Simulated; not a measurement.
Ti2O, 3 atoms in the cell. Symmetry: P-3m1, No. 164, trigonal system. Conventional cell: a = 2.919 Å, b = 2.919 Å, c = 4.713 Å, α = 90.00°, β = 90.00°, γ = 120.00°. Ti (site symmetry 3m) has 3 O at 2.14 Å as nearest neighbours. O (site symmetry -3m) is surrounded by 6 Ti at 2.14 Å. 

```yaml
Program: an electronic-structure code
Task: band structure
Functional: exchange-only PBE
Potentials_or_basis: PseudoDojo stringent
Cutoff: 1252 eV
Density_cutoff: 5007 eV
k_mesh: 10 × 10 × 6
Occupations: tetrahedron
Spin: no spin polarisation
Driver: chain
Conventional: yes
Path: "[[\"G\", \"M\", \"K\", \"G\", \"A\", \"L\", \"H\", \"A\"], [\"L\", \"M\"], [\"K\", \"H\"]]"
Points_for_each_segment_of_the_path: 14
```

Potentials or basis: PseudoDojo stringent.

Launch:

```console
$ python run.py
```

Hardware: 2 threads of Arm Neoverse V1, on a shared host.

Problem. How long does it take, and how much memory?

Solution. Run time: 9.5 s on 2 threads of Arm Neoverse V1, on a shared host, peak memory 0.61 GiB. Counts: scf iterations 9, plane waves 3501, k points 72, bands 22, engine runs 1.
